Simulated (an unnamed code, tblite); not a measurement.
# Cd₄TeSe₃ with GFN1-xTB from a Python script

These are simulated results from tblite 0.8.0, not measurements. The cell began as a database structure and was relaxed with r2SCAN in plane waves (unnamed code). It may be hypothetical. All runs are without spin polarisation.

The symmetry is Pmm2 (No. 25, orthorhombic); conventional cell a = 4.417 Å, b = 8.833 Å, c = 6.222 Å, 30.35 Å³ an atom. Cd has 3 Se at 2.65–2.67 Å and 1 Te at 2.82 Å; Cd has 4 Se at 2.67 Å; Cd has 2 Se at 2.67 Å and 2 Te at 2.81 Å; Te has 4 Cd at 2.81–2.82 Å; Se has 4 Cd at 2.67 Å; Se has 4 Cd at 2.65–2.67 Å.

tblite solves periodic systems at the zone centre alone, so the script builds a cluster of 2×1×2 conventional cells (32 atoms), which folds in a coarse mesh of k points.

The script, run.py:

```python
import json
from ase import Atoms
from ase.build import make_supercell
from ase.units import Bohr, GPa, Hartree
from tblite.interface import Calculator

atoms = Atoms(['Cd', 'Cd', 'Cd', 'Cd', 'Te', 'Se', 'Se', 'Se'],
              cell=[[4.41715981, 0.0, 0.0], [0.0, 8.83302129, 0.0], [0.0, 0.0, 6.22219803]],
              scaled_positions=[[0.0, 0.238337603, 0.009031325], [0.5, 0.0, 0.508949141], [0.0, 0.761662397, 0.009031325], [0.5, 0.5, 0.472429655], [0.0, 0.5, 0.750623845], [0.5, 0.241766739, 0.25026927], [0.0, 0.0, 0.74939617], [0.5, 0.758233261, 0.25026927]],
              pbc=True)
cluster = make_supercell(atoms, [[2, 0, 0], [0, 1, 0], [0, 0, 2]])
calc = Calculator('GFN1-xTB', cluster.numbers, cluster.positions / Bohr, lattice=cluster.cell[:] / Bohr, periodic=cluster.pbc)
calc.set('temperature', 0.02 / Hartree)
calc.set('max-iter', 150)
res = calc.singlepoint()
levels = res.get('orbital-energies') * Hartree
nv = round(res.get('orbital-occupations').sum() / 2)
cells = len(cluster) // len(atoms)
out = {'energy_per_cell': res.get('energy') * Hartree / cells, 'homo': levels[nv - 1], 'lumo': levels[nv],
       'stress': (-res.get('virial') * Hartree / cluster.get_volume() / GPa).tolist(), 'charges': res.get('charges')[:len(atoms)].tolist(), 'electrons': 2 * nv / cells}
json.dump(out, open('results.json', 'w'))
for key, value in out.items():
    print(key, value)
```

Command: `python run.py`.

The log:

```
------------------------------------------------------------
  cycle        total energy    energy error   density error
------------------------------------------------------------
      1     -69.45211864535  -6.9275961E+01   4.9054830E-01
      2     -68.18174594157   1.2703727E+00   3.5639293E-01
      3     -69.08326435172  -9.0151841E-01   3.2690005E-01
      4     -70.12726426592  -1.0439999E+00   6.4124758E-02
      5     -70.19529327551  -6.8029010E-02   2.0216122E-02
      6     -70.19210589661   3.1873789E-03   2.7775873E-02
      7     -70.19998489009  -7.8789935E-03   8.6860168E-03
      8     -70.19962169570   3.6319438E-04   9.5457903E-03
      9     -70.20061498637  -9.9329066E-04   1.9755656E-03
     10     -70.20064474129  -2.9754927E-05   9.3058342E-04
     11     -70.20064151970   3.2215930E-06   1.1943045E-03
     12     -70.20065586489  -1.4345190E-05   1.5389667E-04
     13     -70.20065604046  -1.7556873E-07   7.5204092E-05
     14     -70.20065609451  -5.4054553E-08   2.5085830E-05
     15     -70.20065609996  -5.4434111E-09   9.6533841E-06
------------------------------------------------------------

energy_per_cell -477.56428807495183
homo -9.631344709714975
lumo -9.617501623750497
stress [[3.517347423358175, 5.123565028236608e-07, -6.317957652917384e-07], [5.123565028317635e-07, 3.578337132434111, -2.967657730562316e-08], [-6.317957652954176e-07, -2.967657730733155e-08, 2.775981806013133]]
charges [0.12813256829005248, 0.1283024865057284, 0.1281344217794994, 0.125912732227908, -0.07971724738777979, -0.14541614392404295, -0.13995135043541884, -0.14541785689827658]
electrons 32.0
```

The cycle table is in hartree for the whole cluster, and the lines after it are in eV (the energy for one cell). The printed stress is in GPa and positive in compression, and the pressure is its mean diagonal.

GFN1-xTB gives a level spacing of 0.01 eV, too small to call a gap. On the same cell, plane-wave PBE (unnamed code, 6×4×4 k points and the special points) gives a gap of 0.38 eV and r2SCAN a gap of 0.85 eV; on shared hosts these took about 90 and 190 core-seconds on the 8-atom cell. Spin-orbit coupling, left out in all these runs, can cut or reorder the gap by tenths of an eV, up to about 1 eV with Pb or Bi.

The same script was run on cells scaled at fixed shape and fractional coordinates:

```tsv
volume (Å³/atom)	energy (meV/atom)	pressure (GPa, positive in compression)	gap (eV)
26.70	160.3	11.74	0.02
28.53	56.4	6.83	0.02
30.35	0.0	3.29	0.01
32.17	-21.8	0.68	0.01
33.99	-17.9	-1.28	0.01
```

A Birch-Murnaghan fit puts the minimum at 32.74 Å³/atom, 7.9 % above the given cell, with a bulk modulus of 36.6 GPa at fixed shape.

xTB was fitted mostly to molecules, and a small cluster samples few k points, so gaps, pressures and kinks along a curve can be far from a solid's.

Spin-orbit coupling is left out, which matters wherever the heavy atoms make up the band edges.
